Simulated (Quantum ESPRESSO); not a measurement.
MoS2:

```
Mo S
1.0
     1.58150    0.91308    6.12333
    -1.58150    0.91308    6.12333
     0.00000   -1.82616    6.12333
Mo S
1 2
Direct
  0.00000 0.00000 0.00000
  0.74840 0.74840 0.74840
  0.58490 0.58490 0.58490
```

Measurements of this composition are mostly on another form, of space group No. 194.

Base run:

* Program: Quantum ESPRESSO 7.5
* Functional: PBE
* Potentials or basis: GBRV 1.5 PBE
* Cutoff: 612 eV
* Density cutoff: 4898 eV
* k mesh: 7 × 7 × 7
* Occupations: gaussian, width 0.05 eV
* Spin: collinear spin, ferromagnetic start
* Starting moments: [2.0, 0.0, 0.0] μB
* Hubbard terms: Mo d U = 8 eV

Its results: band gap on the k mesh none (metal or under the smearing width); pressure 32.0 GPa; net moment 2.00 μB per cell; largest force 2.714 eV/Å.

Problem. The run is repeated on the same cell with these changes: hubbard terms from Mo d U = 8 eV to Mo d U = 2 eV. What comes out?

Solution. Band gap on the k mesh 0.92 eV, indirect (least direct gap 2.08 eV); pressure 9.0 GPa; net moment 0.00 μB per cell; largest force 1.274 eV/Å.

Caveats: forces of over 1 eV/Å show positions far from the minimum, so gaps and moduli don't describe the material at rest; the pressure on the cell as given is tens of GPa (some runs); an odd mesh through Γ misses points on the zone boundary, where band edges often lie (some runs).

Of two timed runs behind this (PBE+U single point; inputs of 3 atoms), the shorter took 83 s of wall time and the longer 90 s, on 2 MPI ranks of Intel Xeon Platinum 8488C (Sapphire Rapids). Launch command: `OMP_NUM_THREADS=1 mpirun -n 2 pw.x -nk 2 -in pw.in > pw.out`. The hosts were shared, so the times are rough.
